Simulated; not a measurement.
Crystal: TaGa3.

```xyz
4
Lattice="-1.8950 1.8950 4.4700 1.8950 -1.8950 4.4700 1.8950 1.8950 -4.4700" Properties=species:S:1:pos:R:3 pbc="T T T"
Ta    0.0000    0.0000    0.0000
Ga    1.8950    0.0000    2.2350
Ga    0.0000    1.8950    2.2350
Ga    0.0000    0.0000    4.4700
```

```yaml
Program: an electronic-structure code
Task: relaxation of cell and atoms
Functional: BLYP
Potentials_or_basis: built-in PAW
Cutoff: "420 eV (not typed: the program's choice for these potentials)"
k_mesh: 10 × 10 × 10
Occupations: fermi-dirac, width 0.05 eV
Spin: no spin polarisation
```

At the start: volume 16.05 Å³/atom.

Where does the relaxation end?

It ends after 5 steps and the volume is 17.01 Å³/atom (+6.0 %); space group I4/mmm (No. 139, to 0.05 Å).

Step by step:
```
step  energy change (eV)  largest force (eV/Å)  volume (Å³)
   1              0.0000                0.0000        64.21
   2             -0.0712                0.0000        70.06
   3             -0.0905                0.0000        68.20
   4             -0.0908                0.0000        68.04
   5             -0.0920                0.0000        68.04
```

Final structure:
```
Ta Ga
1.0
    -1.94770    1.94770    4.48379
     1.94770   -1.94770    4.48379
     1.94770    1.94770   -4.48379
Ta Ga
1 3
Direct
  0.00000 0.00000 0.00000
  0.25000 0.75000 0.50000
  0.75000 0.25000 0.50000
  0.50000 0.50000 0.00000
```

Caveat: the plane-wave basis is chosen anew once the cell has moved, so the energies of steps on either side of that aren't comparable; the PAW data sets come from PBE, with cores solved anew for the run's functional, which leaves a small shift of forces and pressure.

Time and hardware: the BLYP cell relaxation behind this (4 atoms in its input) took 29 s of wall time on 2 threads of Intel Xeon Platinum 8375C (Ice Lake), with a peak memory of 0.55 GiB. The command was `dft run input.yaml --threads 2 --pin off --max-ram 5632MiB --backend cpu --events-out ev --progress --plain --runs-dir out`. The host was shared, and the program was a development build.
